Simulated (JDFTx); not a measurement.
K2S under changes of volume

One of the cells (33.959 Å³/atom); the others are scaled copies at fixed shape and fractional positions:

```
CELL_PARAMETERS angstrom
0.00000 3.70694 3.70694
3.70694 0.00000 3.70694
3.70694 3.70694 0.00000
ATOMIC_POSITIONS crystal
K 0.25000 0.25000 0.25000
K 0.75000 0.75000 0.75000
S 0.00000 0.00000 0.00000
```

The cell is a database's computed one.

```yaml
Program: JDFTx 1.7.0 (patched build)
Functional: PBEsol
Potentials_or_basis: PseudoDojo-SR-PBEsol-0.4.1-standard with smoothed tails
Cutoff: 1007 eV
Density_cutoff: 8055 eV
k_mesh: 6 × 6 × 6
Occupations: fermi-dirac, width 0.05 eV
Spin: no spin polarisation
```

```csv
volume (Å³/atom),energy over the lowest point (meV/atom),pressure (GPa),gap on the mesh (eV)
31.921,?,?,?
32.601,0.00,0.2,2.37
33.280,0.12,-0.2,2.32
33.959,1.89,-0.6,2.27
34.638,5.12,-0.9,2.23
35.317,9.67,-1.2,2.18
35.997,15.40,-1.5,2.14
```

Q: What does the run at 31.921 Å³/atom give?

A: Energy over the lowest point 1.72 meV/atom; pressure 0.6 GPa; gap on the mesh 2.42 eV.

Worked out: A Birch-Murnaghan fit of order 3 (a polynomial in V^(-2/3)) to the other rows has its minimum at 32.89 Å³/atom with B0 = V·E''(V) = 20 GPa and B' = 4.5. It gives 1.72 meV/atom at 31.921 Å³/atom, against the run's 1.72, and -dE/dV = 0.6 GPa, against 0.6. A straight line through the other rows of the gap, of slope -2.32 eV per unit of ln V, extrapolates to 2.42 eV, against the run's 2.42.

Energies are extrapolated to zero smearing.

A mesh can miss the band edges.

Time and hardware: 7 timed runs behind this (PBEsol equation of state; inputs of 3 atoms) took 89 s to 1.9 min of wall time each (median 97 s), on one thread of Intel Xeon 6975P-C (Granite Rapids). Launch command: `jdftx -c 1 -i K2S.in -o K2S.out`. The hosts were shared with other jobs, which can slow a run.
